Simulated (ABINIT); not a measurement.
Input of an ABINIT 10.8.3 (patched build) run:

File run.abi:

```
# Datasets: one volume each
ndtset 7
getwfk -1
scalecart1 3*0.9795861087
scalecart2 3*0.9864848297
scalecart3 3*0.9932883884
scalecart4 3*1.0000000000
scalecart5 3*1.0066227096
scalecart6 3*1.0131594038
scalecart7 3*1.0196128224

# Pseudopotentials
pp_dirpath "./"
pseudos "Ru.GGA_PBE-JTH.xml, Nb.GGA_PBE-JTH.xml"

# Structure
acell 3.88511099 3.88511099 3.88511099 Angstrom
rprim
     1.0000000000     0.0000000000     0.0000000000
     0.0000000000     1.0000000000     0.0000000000
     0.0000000000     0.0000000000     1.0000000000
ntypat 2
znucl 44 41
natom 4
typat 1 1 1 2
xred
     0.5000000000     0.0000000000     0.5000000000
     0.5000000000     0.5000000000     0.0000000000
     0.0000000000     0.5000000000     0.5000000000
     0.0000000000     0.0000000000     0.0000000000

# Plane-wave basis
ecut 435.382180 eV
pawecutdg 32.0

# k points
kptopt 1
ngkpt 7 7 7
nshiftk 1
shiftk 0.0 0.0 0.0

# Exchange and correlation
ixc 11

# Bands and occupations
nband 37
occopt 3
tsmear 0.05 eV

# SCF cycle
nstep 100
tolvrs 1.0e-9

# Output
iomode 3
prtwf 1
prtden 0
prteig 0
prtebands 0
enunit 2
```

Potentials or basis: JTH PAW PBE v2.0.

Command:

```sh
$ abinit run.abi > log 2>&1
```

Q: Estimate the equilibrium volume.

A: 14.76 Å³/atom.

Q: Predict the bulk modulus.

A: 266 GPa.

Q: Predict the pressure derivative of the bulk modulus.

A: 4.3.

Energy against volume, from the lowest point:
| volume (Å³/atom) | energy (meV/atom) |
| --- | --- |
| 13.781 | 60.11 |
| 14.074 | 28.08 |
| 14.367 | 8.51 |
| 14.661 | 0.00 |
| 14.954 | 1.50 |
| 15.247 | 12.17 |
| 15.540 | 30.86 |

Caveat: pressures at fixed basis lie under the slope of the energies.

The PBE equation of state behind this (4 atoms in its input) took 3.7 min (wall time) on one thread of Arm Neoverse V2. The host was shared with other jobs, which can slow a run.
